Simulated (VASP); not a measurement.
# Cr (P6_3/mmc) in VASP: a series of runs, part 2 of 2

VASP 6.6.1.

### 3 Single point, PBEsol, collinear spin, ferromagnetic start

INCAR reads:

```
SYSTEM = Cr
ADDGRID = .FALSE.
ALGO = Normal
EDIFF = 1E-6
ENCUT = 400
GGA = PS
ISIF = 2
ISMEAR = 1
ISPIN = 2
LASPH = .TRUE.
LCHARG = .FALSE.
LMAXMIX = 4
LORBIT = 11
LREAL = .FALSE.
LWAVE = .FALSE.
MAGMOM = 3 3
NELM = 100
PREC = Normal
SIGMA = 0.1
```

KPOINTS reads:

```
k-points
0
G
  15 15 8
  0 0 0
```

POSCAR reads:

```
Cr
1.0
    2.7140000000      0.0000000000      0.0000000000
   -1.3570000000      2.3503929459      0.0000000000
    0.0000000000      0.0000000000      4.4100000000
Cr
2
Direct
    0.6666666667      0.3333333333      0.7500000000
    0.3333333333      0.6666666667      0.2500000000
```

Potentials or basis: VASP PAW PBE potentials, release 64 (Cr_pv).

Command:

```bash
$ cat potpaw_PBE.64/Cr_pv/POTCAR > POTCAR
$ mpirun -np 1 vasp_std > vasp.out
```

OUTCAR:

```text
SYSTEM = Cr
   EDIFF = 1E-6
   ENCUT = 400
   GGA = PS
   ISIF = 2
   ISMEAR = 1
   ISPIN = 2
   LASPH = .TRUE.
   LORBIT = 11
   LREAL = .FALSE.
   NELM = 100
   PREC = Normal

 Found    135 irreducible k-points:

 Following reciprocal coordinates:
            Coordinates               Weight
  0.000000  0.000000  0.000000      1.000000
  0.066667 -0.000000  0.000000      6.000000
  0.133333  0.000000  0.000000      6.000000
  0.200000 -0.000000  0.000000      6.000000
  0.266667  0.000000  0.000000      6.000000
  0.333333  0.000000  0.000000      6.000000
   k-points           NKPTS =    135   k-points in BZ     NKDIM =    135   number of bands    NBANDS=     19
   number of dos      NEDOS =    301   number of ions     NIONS =      2
   total plane-waves  NPLWV =   4704
   dimension x,y,z NGX =    14 NGY =   14 NGZ =   24
   dimension x,y,z NGXF=    28 NGYF=   28 NGZF=   48
   ions per type =               2
   NGX,Y,Z   is equivalent  to a cutoff of   8.58,  8.58,  9.05 a.u.
   NGXF,Y,Z  is equivalent  to a cutoff of  17.15, 17.15, 18.09 a.u.
 SYSTEM =  Cr
   PREC   = normal    normal or accurate (medium, high low for compatibility)
   ISTART =      0    job   : 0-new  1-cont  2-samecut
   ICHARG =      2    charge: 1-file 2-atom 10-const
   ISPIN  =      2    spin polarized calculation?
   LNONCOLLINEAR =      F non collinear calculations
   LSORBIT =      F    spin-orbit coupling
   LASPH  =      T    aspherical Exc in radial PAW
   ENCUT  =  400.0 eV  29.40 Ry    5.42 a.u.   4.43  4.43  7.19*2*pi/ulx,y,z
   NELM   =    100;   NELMIN=  2; NELMDL= -5     # of ELM steps
   EDIFF  = 0.1E-05   stopping-criterion for ELM
   LREAL  =      F    real-space projection
   EDIFFG = 0.1E-04   stopping-criterion for IOM
   NSW    =      0    number of steps for IOM
   IBRION =     -1    ionic relax: 0-MD 1-quasi-New 2-CG
   NFREE  =      0    steps in history (QN), initial steepest desc. (CG)
   ISIF   =      2    stress and relaxation
   ISYM   =      2    0-nonsym 1-usesym 2-fastsym
   POTIM  = 0.5000    time-step for ionic-motion
   TEBEG  =    0.0;   TEEND  =   0.0 temperature during run
   PSTRESS=    0.0 pullay stress
   NELECT =      24.0000    total number of electrons
   NUPDOWN=      -1.0000    fix difference up-down
   EMIN   =  10.00;   EMAX   =-10.00  energy-range for DOS
   EFERMI =   0.00;   METHOD = LEGACY
   ISMEAR =     1;   SIGMA  =   0.10  broadening in eV -4-tet -1-fermi 0-gaus
   EFERMI_NEDOS =   21; number of points for ismear=-14 and -15
   IALGO  =     38    algorithm
   IMIX   =      4    mixing-type and parameters
     AMIX     =   0.40;   BMIX     =  1.00
     AMIX_MAG =   1.60;   BMIX_MAG =  1.00
  volume/ion in A,a.u.               =      14.07        94.92
  Fermi-wavevector in a.u.,A,eV,Ry     =   1.552681  2.934142 32.801180  2.410819
  Thomas-Fermi vector in A             =   2.657021
   LORBIT       =     11    0 simple, 1 ext, 2 COOP (PROOUT), +10 PAW based schemes
   GGA     = PS    functional components
   LHFCALC =     F    Hartree Fock is set to
   AEXX    =    0.0000 exact exchange contribution
   IVDW    =     0    specifies the selected vdW correction
   LEPSILON=     F    determine dielectric tensor
   LRPA    =     F    only Hartree local field effects (RPA)
 spin polarized calculation
 Methfessel and Paxton  Order N= 1 SIGMA  =   0.10
  energy-cutoff  :      400.00
  volume of cell :       28.13
 maximum number of plane-waves:       537
   NGX =  9   NGY =  9   NGZ = 15

 number of electron      23.9999961 magnetization       1.8171864

 Free energy of the ion-electron system (eV)
  ---------------------------------------------------
  ext. energy  EPLUGINS =         0.00000000
  ---------------------------------------------------
  free energy    TOTEN  =       -18.90031422 eV

  energy without entropy =      -18.90079592  energy(sigma->0) =      -18.90047479

 E-fermi :   8.1375     XC(G=0): -12.6928

 val. band max:        8.1344298781   @ k =   0.2667   0.2667   0.0000
 cond. band min:       8.1416867110   @ k =   0.4000   0.0667   0.2500
 fundamental gap:      0.0072568329
 Fermi energy:         8.1374954382

 spin component 1

 k-point     1 :       0.0000    0.0000    0.0000
  band No.  band energies     occupation
      1     -35.1758      1.00000
      2     -34.8336      1.00000
      3     -34.8336      1.00000
      4     -34.7664      1.00000
      5     -34.7664      1.00000
      6     -34.6856      1.00000
[... 11 lines left out ...]
     18       9.5175     -0.00000
     19      14.9596      0.00000

 k-point     2 :       0.0667   -0.0000    0.0000
  band No.  band energies     occupation
      1     -35.1686      1.00000
      2     -34.8488      1.00000
      3     -34.8384      1.00000
      4     -34.7826      1.00000
      5     -34.7689      1.00000
      6     -34.6883      1.00000
[... 11 lines left out ...]
     18      10.1508      0.00000
     19      14.9600      0.00000

 k-point     3 :       0.1333    0.0000    0.0000
  band No.  band energies     occupation
      1     -35.1481      1.00000
      2     -34.8924      1.00000
      3     -34.8521      1.00000
      4     -34.8280      1.00000
      5     -34.7760      1.00000
      6     -34.6963      1.00000
[... 11 lines left out ...]
     18      11.2014      0.00000
     19      14.9613      0.00000

 k-point     4 :       0.2000   -0.0000    0.0000
  band No.  band energies     occupation
      1     -35.1162      1.00000
      2     -34.9582      1.00000
      3     -34.8930      1.00000
      4     -34.8721      1.00000
      5     -34.7870      1.00000
      6     -34.7096      1.00000
[... 11 lines left out ...]
     18      12.3743      0.00000
     19      14.9641      0.00000

 k-point     5 :       0.2667    0.0000    0.0000
  band No.  band energies     occupation
      1     -35.0760      1.00000
      2     -35.0337      1.00000
      3     -34.9667      1.00000
      4     -34.8938      1.00000
      5     -34.8000      1.00000
      6     -34.7286      1.00000
[... 11 lines left out ...]
     18      13.6265      0.00000
     19      14.9732      0.00000

 k-point     6 :       0.3333    0.0000    0.0000
  band No.  band energies     occupation
      1     -35.1068      1.00000
      2     -35.0357      1.00000
      3     -35.0322      1.00000
      4     -34.9147      1.00000
      5     -34.8128      1.00000
      6     -34.7526      1.00000
[... 11 lines left out ...]
     18      14.9271      0.00000
     19      14.9905      0.00000

 [... further k-points ...]

 spin component 2

 k-point     1 :       0.0000    0.0000    0.0000
  band No.  band energies     occupation
      1     -34.4037      1.00000
      2     -33.9709      1.00000
      3     -33.9709      1.00000
      4     -33.9034      1.00000
      5     -33.9026      1.00000
      6     -33.9025      1.00000
[... 11 lines left out ...]
     18      10.3678      0.00000
     19      15.9460      0.00000

 k-point     2 :       0.0667   -0.0000    0.0000
  band No.  band energies     occupation
      1     -34.3965      1.00000
      2     -33.9864      1.00000
      3     -33.9759      1.00000
      4     -33.9192      1.00000
      5     -33.9061      1.00000
      6     -33.9050      1.00000
[... 11 lines left out ...]
     18      10.8745      0.00000
     19      15.9457      0.00000

 k-point     3 :       0.1333    0.0000    0.0000
  band No.  band energies     occupation
      1     -34.3754      1.00000
      2     -34.0311      1.00000
      3     -33.9898      1.00000
      4     -33.9656      1.00000
      5     -33.9142      1.00000
      6     -33.9123      1.00000
[... 11 lines left out ...]
     18      11.8494      0.00000
     19      15.9501      0.00000

 k-point     4 :       0.2000   -0.0000    0.0000
  band No.  band energies     occupation
      1     -34.3429      1.00000
      2     -34.0985      1.00000
      3     -34.0321      1.00000
      4     -34.0103      1.00000
      5     -33.9278      1.00000
      6     -33.9235      1.00000
[... 11 lines left out ...]
     18      12.9806      0.00000
     19      15.9719      0.00000

 k-point     5 :       0.2667    0.0000    0.0000
  band No.  band energies     occupation
      1     -34.3017      1.00000
      2     -34.1760      1.00000
      3     -34.1075      1.00000
      4     -34.0325      1.00000
      5     -33.9471      1.00000
      6     -33.9367      1.00000
[... 11 lines left out ...]
     18      14.2010      0.00000
     19      16.0119      0.00000

 k-point     6 :       0.3333    0.0000    0.0000
  band No.  band energies     occupation
      1     -34.2569      1.00000
      2     -34.2509      1.00000
      3     -34.1780      1.00000
      4     -34.0537      1.00000
      5     -33.9716      1.00000
      6     -33.9497      1.00000
[... 11 lines left out ...]
     18      15.4722      0.00000
     19      15.9056      0.00000

 [... further k-points ...]

------------------------ aborting loop because EDIFF is reached ----------------------------------------

  FORCE on cell =-STRESS in cart. coord.  units (eV):
  Direction    XX          YY          ZZ          XY          YZ          ZX
  --------------------------------------------------------------------------------------
  -------------------------------------------------------------------------------------
  Total       -6.0505092     -6.0505092     -5.3064268     -0.0000000      0.0000000      0.0000000
  in kB     -344.5986752   -344.5986752   -302.2204530     -0.0000000      0.0000000      0.0000000
  external PRESSURE =    -330.4726011 kB  Pullay stress =       0.0000000 kB

 VOLUME and BASIS-vectors are now :
 -----------------------------------------------------------------------------
  energy-cutoff  :      400.00
  volume of cell :       28.13
      direct lattice vectors                 reciprocal lattice vectors
     2.714000000  0.000000000  0.000000000     0.368459838  0.212730387  0.000000000
    -1.357000000  2.350392946  0.000000000     0.000000000  0.425460773  0.000000000
     0.000000000  0.000000000  4.410000000     0.000000000  0.000000000  0.226757370

 POSITION                                       TOTAL-FORCE (eV/Angst)
 -----------------------------------------------------------------------------------
      1.35700      0.78346      3.30750         0.000000     -0.000000      0.000000
     -0.00000      1.56693      1.10250        -0.000000      0.000000      0.000000
 -----------------------------------------------------------------------------------
    total drift:                               -0.000000      0.000000     -0.000000

  FREE ENERGIE OF THE ION-ELECTRON SYSTEM (eV)
  ---------------------------------------------------
  free  energy   TOTEN  =       -18.9003142229 eV

  energy  without entropy=      -18.9007959242  energy(sigma->0) =      -18.90047479

 total charge

# of ion       s       p       d       tot
------------------------------------------
    1        0.376   6.283   4.054  10.712
    2        0.376   6.283   4.054  10.712
--------------------------------------------------
tot          0.751  12.566   8.107  21.424

 magnetization (x)

# of ion       s       p       d       tot
------------------------------------------
    1        0.001   0.024   0.815   0.840
    2        0.001   0.024   0.815   0.840
--------------------------------------------------
tot          0.002   0.048   1.630   1.680
```

OSZICAR:

```text
N       E                     dE             d eps       ncg     rms          rms(c)
DAV:   1     0.211569394240E+03    0.21157E+03   -0.12528E+04 10340   0.126E+03
DAV:   2    -0.142471820379E+02   -0.22582E+03   -0.22090E+03 10447   0.394E+02
DAV:   3    -0.212224187076E+02   -0.69752E+01   -0.68368E+01 10829   0.829E+01
DAV:   4    -0.213184648023E+02   -0.96046E-01   -0.95988E-01 13084   0.890E+00
DAV:   5    -0.213203662559E+02   -0.19015E-02   -0.19001E-02 11645   0.120E+00    0.193E+01
DAV:   6    -0.186924552624E+02    0.26279E+01   -0.17169E+01 10590   0.448E+01    0.543E+00
DAV:   7    -0.188918664188E+02   -0.19941E+00   -0.68742E-01 11163   0.756E+00    0.283E+00
DAV:   8    -0.189027560198E+02   -0.10890E-01   -0.27471E-02 12583   0.126E+00    0.105E+00
DAV:   9    -0.188991679876E+02    0.35880E-02   -0.99503E-03 11861   0.794E-01    0.349E-01
DAV:  10    -0.189001321468E+02   -0.96416E-03   -0.34792E-03 11178   0.386E-01    0.158E-01
DAV:  11    -0.189002818371E+02   -0.14969E-03   -0.22823E-04 13488   0.139E-01    0.683E-02
DAV:  12    -0.189003144749E+02   -0.32638E-04   -0.27167E-05 11794   0.496E-02    0.274E-02
DAV:  13    -0.189003142229E+02    0.25198E-06   -0.83243E-06 11941   0.286E-02
   1 F= -.18900314E+02 E0= -.18900475E+02  d E =0.481701E-03  mag=     1.8161
```

stdout:

```text
POSCAR found type information on POSCAR Cr
 POSCAR found :  1 types and       2 ions
 scaLAPACK will be used
 -----------------------------------------------------------------------------
|                                                                             |
|                                                                             |
|     You enforced a specific xc type in the INCAR file but a different       |
|     I HOPE YOU KNOW WHAT YOU ARE DOING!                                     |
|                                                                             |
 -----------------------------------------------------------------------------

 LDA part: xc-table for (Slater+PW92), standard interpolation
 POSCAR, INCAR and KPOINTS ok, starting setup
 FFT: planning ... GRIDC
 FFT: planning ... GRID_SOFT
 FFT: planning ... GRID
 WAVECAR not read
 entering main loop
```

It took 31 s on 1 thread of Intel Xeon Platinum 8488C (Sapphire Rapids), shared host; peak memory 0.17 GiB.

The run converged, but some of its settings lie outside the range that counts as converged, so its numbers aren't taken as properties of the crystal.

What came out:

```
Free energy                                           : -18.9003 eV
Pressure                                              : -33.0 GPa
Band gap on the k mesh                                : none (metal or under the smearing width)
Net moment                                            : 1.82 μB per cell
Site moments                                          : Cr +0.84 μB
Valence electrons inside the program's atomic spheres : Cr 10.71
```

Caveat: the pressure on the cell as given is tens of GPa; the PAW data sets were made with another functional, which shifts forces and pressure a little.

### 4 Single point, PBEsol, collinear spin, ferromagnetic start

Edit INCAR of step 3 so:

```diff
@@ -13,3 +13,3 @@
 LORBIT = 11
-LREAL = .FALSE.
+LREAL = Auto
 LWAVE = .FALSE.
@@ -17,3 +17,3 @@
 NELM = 100
-PREC = Normal
+PREC = Accurate
 SIGMA = 0.1
```

KPOINTS is that of step 3.

POSCAR is that of step 3.

Command:

```bash
$ cat potpaw_PBE.64/Cr_pv/POTCAR > POTCAR
$ mpirun -np 1 vasp_std > vasp.out
```

Run time: 1.8 min. Hardware: 1 thread of Intel Xeon Platinum 8488C (Sapphire Rapids), shared host; peak memory 0.18 GiB.

These settings aren't checked as converged: the numbers below hold their error.

What came out:

- Free energy: -18.9010 eV
- Pressure: -33.0 GPa
- Band gap on the k mesh: none (metal or under the smearing width)
- Net moment: 1.82 μB per cell
- Site moments: Cr +0.84 μB
- Valence electrons inside the program's atomic spheres: Cr 10.71

Caveat: the pressure on the cell as given is tens of GPa; the PAW data sets were made with another functional, which shifts forces and pressure a little.

### 5 Single point, PBEsol, collinear spin, ferromagnetic start

Edit INCAR of step 4 so:

```diff
@@ -3,3 +3,3 @@
 ALGO = Normal
-EDIFF = 1E-6
+EDIFF = 0.01
 ENCUT = 400
@@ -13,3 +13,3 @@
 LORBIT = 11
-LREAL = Auto
+LREAL = .FALSE.
 LWAVE = .FALSE.
```

KPOINTS is that of step 4.

POSCAR is that of step 4.

Command:

```bash
$ cat potpaw_PBE.64/Cr_pv/POTCAR > POTCAR
$ mpirun -np 1 vasp_std > vasp.out
```

It took 40 s on 1 thread of Intel Xeon Platinum 8488C (Sapphire Rapids), shared host; peak memory 0.18 GiB.

The run converged, but some of its settings lie outside the range that counts as converged, so its numbers aren't taken as properties of the crystal.

What came out:

```
Free energy                                           : -18.8992 eV
Pressure                                              : -28.4 GPa
Band gap on the k mesh                                : none (metal or under the smearing width)
Net moment                                            : 1.98 μB per cell
Site moments                                          : Cr +0.91 μB
Valence electrons inside the program's atomic spheres : Cr 10.71
```

Caveat: the pressure on the cell as given is tens of GPa; the PAW data sets were made with another functional, which shifts forces and pressure a little.
